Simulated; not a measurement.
# A bilayer of two MgCl₂ sheets: a line through an energy map, part 2 of 2

Aim: follow the energy of a bilayer of two MgCl₂ sheets (6 atoms in the cell) along one coordinate, distance between the facing planes of atoms, with the other held at slide of the upper layer along the long diagonal of the hexagonal surface cell, from Cl4 above Cl3 = 2.09 Å.

DFT PBE+D3(BJ), scalar-relativistic, plane waves, PAW.

## Step 5: Grid point (2.09 Å, 3.61 Å)

Contents of input.yaml:

```yaml
crystal:
  lattice:
    - [3.6250037748, 0.0, 0.0]
    - [-1.8125018874, 3.1393453578, 0.0]
    - [0.0, 0.0, 23.0297304978]
  atoms:
    - { symbol: Cl, position: [0.6666666667, 0.3333333333, 0.1953995945] }
    - { symbol: Mg, position: [0.0, 0.0, 0.2554277665] }
    - { symbol: Cl, position: [0.3333333333, 0.6666666667, 0.3154559386] }
    - { symbol: Cl, position: [0.6666666667, 0.3333333333, 0.4722098355] }
    - { symbol: Mg, position: [0.0, 0.0, 0.5322380075] }
    - { symbol: Cl, position: [0.3333333333, 0.6666666667, 0.5922661795] }
basis:
  ecutwfc: 420
kpoints:
  mp_grid: { grid: [9, 9, 1] }
hamiltonian:
  xc: pbe
  dispersion: d3bj
scf:
  occupations: { method: gaussian, width: 0.05 }
output:
  forces: true
  eigenvalues: true
efield:
  axis: 3
  dipole_correction: true
  ramp_width: 0.04
```

Started as:

```sh
dft run input.yaml --threads 1 --pin off --max-ram 3072MiB --backend cpu --events-out ev --progress --plain --runs-dir out
```

Standard output:

```text
Warning: RAYON_NUM_THREADS=1 ignored (pool sized by the plan → 1); use --threads N
Engine: dft, aarch64-unknown-linux-gnu
Pseudopotentials: kind: paw
Pseudopotential: Cl, paw, valence charge 7, recommended cutoff 420 eV (normal), Cl.paw
Pseudopotential: Mg, paw, valence charge 10, recommended cutoff 420 eV (normal), Mg.paw
Functional definition: PBE
  parameter kappa = 0.804
  parameter beta = 0.06672455060314922
  exchange = pbe_x(kappa = kappa, mu = beta*pi^2/3)
  correlation = pbe_c(beta = beta)
Crystal: 6 atoms, lattice volume = 262.082 Å³
Basis set: ecut = 420 eV, 5033 PW (Γ), exchange–correlation on 50×50×320 points (8 copies of the dense FFT grid, shifted against one another)
Bands: 30, of which v1, the nominal top of the filled ones, is band 24 counted from 1 (23 counted from 0)
Symmetry: 6 space group operations
k-points: 12 of 81 (time reversal used)
Non-local potential: Cl, projectors of the file, l = 0: 2, l = 1: 2, l = 2: 2
Non-local potential: Mg, projectors of the file, l = 0: 3, l = 1: 2, l = 2: 1
PAW form: soft (Blöchl's): semilocal exchange-correlation on the pseudo side does not see the compensation charge
PAW one-centre angular grid: Cl, 110 points (default); XC on 64 Gauss nodes
PAW one-centre angular grid: Mg, 110 points (default); XC on 64 Gauss nodes
Initial density: superposition of atomic densities (neutral atoms: chi_scale 0, normalization atom), corrected by the library's trained network
Initial wavefunctions: pseudopotential atomic-orbital guess
Functional: x = pbe(κ = 0.804, μ = 0.2195149727645171), c = pbe(β = 0.06672455060314922)
SCF iter   1: F=—  HF=-8177.933020 eV  |F-HF|=—  |Δ(HF+E_count)|=         —  Δρ=5.67e-4  dr2=2.93e-3  ethr=1.77e-3  p=0.000 e·Å  D=1.05e-7 V/Å  ΔV_dip=-0.00 eV  dr2_dipole=4.33e-8  V_vac-E_F(+/−)=5.20/5.20 eV  ⟨swp⟩=13.2  Hψ=2250  notcnv=0
efield: sawtooth ramp at fractional position 0.8738 (placed from the atoms, in the widest stretch of the axis that holds none; the zero of the levels goes with the place), width 0.0400; the density the first Hamiltonian is built on has a dipole p = 0.000 e·Å; the dipole correction subtracts the counter field D = 1.05e-7 V/Å, which shifts the + side's vacuum level by -0.00 eV against the − side's; the planar-averaged density in the ramp window peaks in size at 2.9e-6 e/Å³
preconditioner: auto → Resta (q_TF=auto, 2.056 Å⁻¹)  ε∞=2.1  [insulator: Δε(μ)=5.926 eV  Ē_g=12.418 eV  σ=0.050 eV  W_gap=1.00  n_scr=32 (ndim 8)  ℏωp=13.0 eV  f_vac=0.491  D(μ)=0.00/eV (n_scr^D=0)  ε∞_Penn≈2.1  vacuum switching on, ρ_ref=1.1e-2 e/Å³]
SCF iter   2: F=—  HF=-8177.935653 eV  |F-HF|=—  |Δ(HF+E_count)|=   2.63e-3  Δρ=4.10e-4  dr2=6.28e-4  ethr=6.11e-6  p=-0.000 e·Å  D=-6.33e-5 V/Å  ΔV_dip=0.00 eV  dr2_dipole=2.22e-8  V_vac-E_F(+/−)=5.25/5.25 eV  ⟨swp⟩=2.8  Hψ=709  notcnv=0  defer=14
SCF iter   3: F=—  HF=-8177.935537 eV  |F-HF|=—  |Δ(HF+E_count)|=   1.16e-4  Δρ=1.84e-4  dr2=8.83e-5  ethr=1.31e-6  p=-0.000 e·Å  D=-2.89e-5 V/Å  ΔV_dip=0.00 eV  dr2_dipole=2.77e-9  V_vac-E_F(+/−)=5.25/5.25 eV  ⟨swp⟩=2.0  Hψ=487  notcnv=0  defer=14
SCF iter   4: F=—  HF=-8177.935657 eV  |F-HF|=—  |Δ(HF+E_count)|=   1.20e-4  Δρ=4.48e-5  dr2=9.40e-6  ethr=1.84e-7  p=0.000 e·Å  D=3.85e-7 V/Å  ΔV_dip=-0.00 eV  dr2_dipole=3.19e-12  V_vac-E_F(+/−)=5.27/5.27 eV  ⟨swp⟩=2.1  Hψ=543  notcnv=0  defer=14
SCF iter   5: F=—  HF=-8177.935659 eV  |F-HF|=—  |Δ(HF+E_count)|=   1.17e-6  Δρ=8.85e-6  dr2=4.79e-7  ethr=1.96e-8  p=0.000 e·Å  D=4.74e-6 V/Å  ΔV_dip=-0.00 eV  dr2_dipole=3.54e-10  V_vac-E_F(+/−)=5.27/5.27 eV  ⟨swp⟩=2.0  Hψ=489  notcnv=0  defer=14
SCF iter   6: F=-8177.935658 eV  HF=-8177.935659 eV  |F-HF|=3.34e-8  |Δ(HF+E_count)|=   5.11e-8  Δρ=3.00e-6  dr2=5.82e-8  ethr=2.08e-10  p=-0.000 e·Å  D=-1.28e-6 V/Å  ΔV_dip=0.00 eV  dr2_dipole=3.28e-11  V_vac-E_F(+/−)=5.27/5.27 eV  ⟨swp⟩=13.7  Hψ=1956  notcnv=0
SCF 1 converged in 6 iterations: F = -8177.935658 eV  dr2 = 5.82e-8
SCF converged after 6 iterations
Free energy (F): -8177.935658 eV
Harris-Foulkes:  -8177.935659 eV  (|F-HF|=3.34e-8)
Internal energy: -8177.935658 eV  (E = F + TS)
E sigma→0 (E₀):  -8177.935658 eV
Fermi energy:    -0.098009 eV
Dipole field:    D = 0.000005 V/Å  (p = 0.000008 e·Å, saw-weighted, corrected)
Work function:   Φ+ = 5.2686 eV   Φ− = 5.2687 eV
Levels:          The Fermi level and band energies are counted from a zero that moves with the ramp; work functions are not
--- Per-component energies (eV) ---
  E_band       = -1053.762807
  E_kinetic    = 800.311648
  E_local      = -21977.304021  (includes V_loc(G=0)·N_el)
  E_nonlocal   = 304.161735
  E_hartree    = 10214.951644
  E_xc         = -488.771292
  E_vxc        = -565.903434  (∫ρ·V_xc dr)
  E_paw        = -3222.768199  (= ΣΔE_a)
  E_vpaw       = -44.938181  (= ΣTr[D̂ρ^β])
  E_aug_tail   = 0.000358  (compensation charges beyond the density's cutoff)
  E_efield     = 0.000000  (sawtooth field / dipole correction)
  E_vefield    = 0.000000  (∫n·V_field dr)
  E_ewald      = 6192.617115
  E_disp       = -1.134646  (pairwise vdW)
  E_smearing   = -0.000000  (= −TS)
  E_closure    = 0.000000  (closes the sum)
  Σ components = -8177.935658   (vs F -8177.935658, Δ=0.00e0)
--- Forces (eV/Å), atoms counted from 1 ---
  atom   1  Cl    -0.00000000    -0.00000000     0.00539414
  atom   2  Mg     0.00000000     0.00000000     0.02135687
  atom   3  Cl     0.00000000     0.00000000     0.03425636
  atom   4  Cl    -0.00000000    -0.00000000    -0.03426722
  atom   5  Mg    -0.00000000    -0.00000000    -0.02133821
  atom   6  Cl     0.00000000     0.00000000    -0.00540666
  max |Σ_I F_I| component: 4.73e-6 eV/Å
--- Band table (eV; the first three rows and the last of 12) ---
  k-point 0: bands = ["-76.3619", "-76.3619", "-43.1177", "-43.1177", "-43.1136", "-43.1136", "-43.1136", "-43.1136", "-16.5661", "-16.5420", "-15.9020", "-15.8707", "-5.7234", "-5.5206", "-3.5506", "-3.4383", "-3.4383", "-3.4272", "-3.4272", "-3.2175", "-3.0743", "-3.0743", "-3.0626", "-3.0626", "2.8663", "3.2818", "4.2117", "4.2934", "4.9199", "5.1629"]
  k-point 1: bands = ["-76.3619", "-76.3619", "-43.1176", "-43.1176", "-43.1144", "-43.1143", "-43.1138", "-43.1138", "-16.5001", "-16.4769", "-15.8696", "-15.8399", "-5.6601", "-5.4808", "-3.9455", "-3.8610", "-3.5362", "-3.5222", "-3.4460", "-3.3780", "-3.3204", "-3.1327", "-3.1139", "-3.0984", "3.3015", "3.6697", "4.6097", "4.7257", "5.1106", "5.3075"]
  k-point 2: bands = ["-76.3618", "-76.3618", "-43.1173", "-43.1173", "-43.1162", "-43.1162", "-43.1142", "-43.1142", "-16.3215", "-16.3010", "-15.7896", "-15.7648", "-5.5475", "-5.4560", "-4.7152", "-4.6370", "-4.0277", "-3.9245", "-3.7535", "-3.7349", "-3.3275", "-3.2265", "-3.2042", "-3.1595", "4.1441", "4.3326", "5.0098", "5.1287", "5.5921", "5.7763"]
  k-point 11: bands = ["-76.3616", "-76.3616", "-43.1181", "-43.1181", "-43.1180", "-43.1180", "-43.1166", "-43.1166", "-15.7117", "-15.7117", "-15.7088", "-15.7087", "-5.7325", "-5.6962", "-5.3099", "-5.3099", "-5.2386", "-5.2386", "-4.6074", "-4.5503", "-3.6153", "-3.6153", "-3.5002", "-3.5002", "4.7911", "5.0000", "6.2252", "6.2252", "6.6057", "6.6057"]
```

Wall time 9.1 s (1 thread of Arm Neoverse V1, shared host); peak memory 0.39 GiB.

From the log: gap on the mesh 5.93 eV; ionisation potential 8.23 eV; electron affinity 2.30 eV.

That is −160 mJ/m² from the zero.

## Step 6: Point (2.09 Å, 4.01 Å)

input.yaml, as its differences from that of step 5:

```diff
@@ -9,5 +9,5 @@
     - { symbol: Cl, position: [0.3333333333, 0.6666666667, 0.3154559386] }
-    - { symbol: Cl, position: [0.6666666667, 0.3333333333, 0.4722098355] }
-    - { symbol: Mg, position: [0.0, 0.0, 0.5322380075] }
-    - { symbol: Cl, position: [0.3333333333, 0.6666666667, 0.5922661795] }
+    - { symbol: Cl, position: [0.6666666667, 0.3333333333, 0.4895786883] }
+    - { symbol: Mg, position: [0.0, 0.0, 0.5496068603] }
+    - { symbol: Cl, position: [0.3333333333, 0.6666666667, 0.6096350324] }
 basis:
```

Started as:

```sh
dft run input.yaml --threads 1 --pin off --max-ram 3072MiB --backend cpu --events-out ev --progress --plain --runs-dir out
```

Standard output (excerpt; [...] marks lines left out):

```text
Warning: RAYON_NUM_THREADS=1 ignored (pool sized by the plan → 1); use --threads N
[...]
[... 4 set-up lines as earlier in the session ...]
[...]
Crystal: 6 atoms, lattice volume = 262.082 Å³
Basis set: ecut = 420 eV, 5033 PW (Γ), exchange–correlation on 50×50×320 points (8 copies of the dense FFT grid, shifted against one another)
Bands: 30, of which v1, the nominal top of the filled ones, is band 24 counted from 1 (23 counted from 0)
[... 1 set-up line as earlier in the session ...]
k-points: 12 of 81 (time reversal used)
[...]
SCF iter   7: F=-8177.910904 eV  HF=-8177.910904 eV  |F-HF|=1.80e-9  |Δ(HF+E_count)|=   5.72e-8  Δρ=1.06e-6  dr2=3.34e-9  ethr=2.08e-10  p=0.000 e·Å  D=4.33e-7 V/Å  ΔV_dip=-0.00 eV  dr2_dipole=1.38e-12  V_vac-E_F(+/−)=5.27/5.27 eV  ⟨swp⟩=14.0  Hψ=1840  notcnv=0
[...]
SCF converged after 7 iterations
Free energy (F): -8177.910904 eV
[...]
E sigma→0 (E₀):  -8177.910904 eV
Fermi energy:    -0.102031 eV
Dipole field:    D = -0.000001 V/Å  (p = -0.000001 e·Å, saw-weighted, corrected)
Work function:   Φ+ = 5.2718 eV   Φ− = 5.2718 eV
Levels:          The Fermi level and band energies are counted from a zero that moves with the ramp; work functions are not
[...]
--- Forces (eV/Å), atoms counted from 1 ---
  atom   1  Cl    -0.00000000    -0.00000000     0.00401687
  atom   2  Mg     0.00000000     0.00000000     0.01682510
  atom   3  Cl     0.00000000     0.00000000     0.03850381
  atom   4  Cl    -0.00000000    -0.00000000    -0.03850364
  atom   5  Mg    -0.00000000    -0.00000000    -0.01682703
  atom   6  Cl     0.00000000     0.00000000    -0.00401421
[...]
--- Band table (eV; the first three rows and the last of 12) ---
[...]
```

Run time: 9.5 s. Hardware: 1 thread of Arm Neoverse V1, shared host; peak memory 0.39 GiB.

Read from this run: gap on the mesh 5.93 eV; ionisation potential 8.24 eV; electron affinity 2.31 eV.

On the map this point reads −125 mJ/m².

## Step 7: The run at (2.09 Å, 4.61 Å)

input.yaml, as its differences from that of step 6:

```diff
@@ -9,5 +9,5 @@
     - { symbol: Cl, position: [0.3333333333, 0.6666666667, 0.3154559386] }
-    - { symbol: Cl, position: [0.6666666667, 0.3333333333, 0.4895786883] }
-    - { symbol: Mg, position: [0.0, 0.0, 0.5496068603] }
-    - { symbol: Cl, position: [0.3333333333, 0.6666666667, 0.6096350324] }
+    - { symbol: Cl, position: [0.6666666667, 0.3333333333, 0.5156319676] }
+    - { symbol: Mg, position: [0.0, 0.0, 0.5756601396] }
+    - { symbol: Cl, position: [0.3333333333, 0.6666666667, 0.6356883116] }
 basis:
```

Started as:

```sh
dft run input.yaml --threads 1 --pin off --max-ram 3072MiB --backend cpu --events-out ev --progress --plain --runs-dir out
```

Standard output (excerpt; [...] marks lines left out):

```text
Warning: RAYON_NUM_THREADS=1 ignored (pool sized by the plan → 1); use --threads N
[...]
[... 4 set-up lines as earlier in the session ...]
[...]
Crystal: 6 atoms, lattice volume = 262.082 Å³
Basis set: ecut = 420 eV, 5033 PW (Γ), exchange–correlation on 50×50×320 points (8 copies of the dense FFT grid, shifted against one another)
Bands: 30, of which v1, the nominal top of the filled ones, is band 24 counted from 1 (23 counted from 0)
[... 1 set-up line as earlier in the session ...]
k-points: 12 of 81 (time reversal used)
[...]
SCF iter   6: F=-8177.880738 eV  HF=-8177.880738 eV  |F-HF|=1.86e-8  |Δ(HF+E_count)|=   7.29e-8  Δρ=1.94e-6  dr2=2.62e-8  ethr=2.08e-10  p=-0.000 e·Å  D=-3.32e-6 V/Å  ΔV_dip=0.00 eV  dr2_dipole=1.66e-10  V_vac-E_F(+/−)=5.27/5.27 eV  ⟨swp⟩=14.1  Hψ=1926  notcnv=0
[...]
SCF converged after 6 iterations
Free energy (F): -8177.880738 eV
[...]
E sigma→0 (E₀):  -8177.880738 eV
Fermi energy:    -0.101748 eV
Dipole field:    D = 0.000012 V/Å  (p = 0.000017 e·Å, saw-weighted, corrected)
Work function:   Φ+ = 5.2707 eV   Φ− = 5.2709 eV
Levels:          The Fermi level and band energies are counted from a zero that moves with the ramp; work functions are not
[...]
--- Forces (eV/Å), atoms counted from 1 ---
  atom   1  Cl    -0.00000000    -0.00000000     0.00263593
  atom   2  Mg     0.00000000    -0.00000000     0.01088368
  atom   3  Cl     0.00000000     0.00000000     0.02719307
  atom   4  Cl    -0.00000000    -0.00000000    -0.02721845
  atom   5  Mg    -0.00000000     0.00000000    -0.01084398
  atom   6  Cl     0.00000000     0.00000000    -0.00265964
[...]
--- Band table (eV; the first three rows and the last of 12) ---
[...]
```

It took 9.2 s on 1 thread of Arm Neoverse V1, shared host; peak memory 0.39 GiB.

Read from this run: gap on the mesh 5.93 eV; ionisation potential 8.24 eV; electron affinity 2.31 eV.

On the map this point reads −83 mJ/m².

## Step 8: Results

This closing draws on all 2 parts.

```
distance between the facing planes of atoms (Å)  step  energy (mJ/m²)  slope (mJ/m² per Å)  band gap on the k-mesh (eV)  binding energy against the separate layers (meV/Å²)
                                           2.81     –            −161                 −202                        5.790                                                −10.0
                                           3.08     3            −187                  −18                        5.884                                                −11.7
                                           3.33     4            −181                   57                        5.931                                                −11.3
                                           3.61     5            −160                   86                        5.929                                                −10.0
                                           4.01     6            −125                   83                        5.927                                                 −7.8
                                           4.61     7             −83                   57                        5.931                                                 −5.2
```

Energies count from the two layers apart. Rows without a step come from runs not printed here or follow by symmetry. Slopes come from the forces (and the stress, where the cell changes), not from differences of energies.

The lowest point of the line is at 3.08 Å, −187 mJ/m² from the zero. A fit to energies and slopes at the lowest point and its two neighbours puts the minimum at 3.123 Å, with a curvature of about 390 mJ/m² per Å². The highest point computed, at 4.61 Å, lies 105 mJ/m² above the lowest. This is one cut through a surface in two coordinates; it holds the lowest point sampled, which need not be a minimum.

The gaps are Kohn-Sham values of a semilocal functional, not quasiparticle or optical gaps. Such gaps usually fall short of the measured ones.
